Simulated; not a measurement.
# One structure, 3 elements: TiNi, TiPd, TiPt

Plane-wave DFT with scalar-relativistic PAW potentials, cutoff 420 eV, Γ-centred meshes chosen by cell and gap, Gaussian smearing with energies taken to zero width. Every cell was relaxed (cell and atoms) in a run of its own, within the symmetry of its start. Functional: PBEsol.

All members share space group Pm-3m and the same sites; only the element on one set of sites changes (Ni, Pd, Pt). Members needn't be the stable form of their composition. Energies over the elements, where given, are against the elements' standard states in the same functional (H₂, N₂, O₂ and halogens uncorrected, Hg as a solid). The first member:

Space group Pm-3m (No. 221). a = 2.971 Å, b = 2.971 Å, c = 2.971 Å, α = 90.00°, β = 90.00°, γ = 90.00°
| atom | site | symmetry | x | y | z |
| --- | --- | --- | --- | --- | --- |
| Ti | 1b | m-3m | 0.5000 | 0.5000 | 0.5000 |
| Ni | 1a | m-3m | 0.0000 | 0.0000 | 0.0000 |

Task: How do size, gap and binding change down the group?

Result:
| compound | V (Å³/atom) | a (Å) | energy over elements (eV/atom) |
| --- | --- | --- | --- |
| TiNi | 13.11 | 2.971 | -0.367 |
| TiPd | 15.36 | 3.132 | -0.478 |
| TiPt | 15.48 | 3.140 | -0.784 |

Over the series the volume grows at each step down the group; all are metallic on the mesh; binding against the elements strengthens. Pt is hardly larger than Pd here (15.48 against 15.36 Å³/atom), as one expects from the lanthanide contraction and relativistic shrinking of 6s.

Spin-orbit coupling is left out, which matters for the bands of heavy elements.

Run times: 7 timed runs behind this took 1.6 to 38 s of wall time each (median 17 s), on 1 to 4 threads of various Arm Neoverse and Intel Xeon processors (where recorded). Launch command of the longest: `dft run input.yaml --threads 1 --pin off --max-ram 2560MiB --backend cpu --events-out ev --progress --plain --runs-dir out`. Some hosts were shared with other jobs. The program was a development build.
